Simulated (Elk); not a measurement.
# GaN under changes of volume

One of the cells (11.444 Å³/atom); the others are scaled copies at fixed shape and fractional positions:

```
Ga N
1.0
     0.00000    2.25350    2.25350
     2.25350    0.00000    2.25350
     2.25350    2.25350    0.00000
Ga N
1 1
Direct
  0.00000 0.00000 0.00000
  0.25000 0.25000 0.25000
```

The cell is a database's computed one.

| Quantity | Value |
| --- | --- |
| Program | Elk 11.2.3 (patched build) |
| Functional | PBEsol |
| Potentials or basis | APW+lo converged |
| rgkmax | 10 |
| k mesh | 10 × 10 × 10 |
| Occupations | fermi-dirac, width 0.05 eV |
| Spin | no spin polarisation |

| volume (Å³/atom) | energy over the lowest point (meV/atom) | gap on the mesh (eV) |
| --- | --- | --- |
| 10.757 | 22.33 | 2.07 |
| 10.986 | 8.57 | 1.94 |
| 11.215 | 1.35 | 1.80 |
| 11.444 | 0.00 | 1.68 |
| 11.673 | ? | ? |
| 11.902 | 12.55 | 1.43 |
| 12.131 | 25.42 | 1.31 |

Problem. What does the run at 11.673 Å³/atom give?

Solution. Energy over the lowest point 3.92 meV/atom; gap on the mesh 1.55 eV.

Worked out: A Birch-Murnaghan fit of order 3 (a polynomial in V^(-2/3)) to the other rows has its minimum at 11.38 Å³/atom with B0 = V·E''(V) = 188 GPa and B' = 4.4. It gives 3.91 meV/atom at 11.673 Å³/atom, against the run's 3.92. A straight line through the other rows of the gap, of slope -6.33 eV per unit of ln V (its deformation potential), gives 1.55 eV, against the run's 1.55.

Energies are extrapolated to zero smearing.

Caveats: some core charge leaks from the spheres.

Spin-orbit coupling on Ga is left out.

Run times: 7 timed runs behind this (PBEsol equation of state; inputs of 2 atoms) took 2.1 to 2.8 min of wall time each (median 2.3 min), on 2 threads of Intel Xeon 6975P-C (Granite Rapids). Launch command: `OMP_NUM_THREADS=2 elk`. The hosts were shared, so the times are rough.
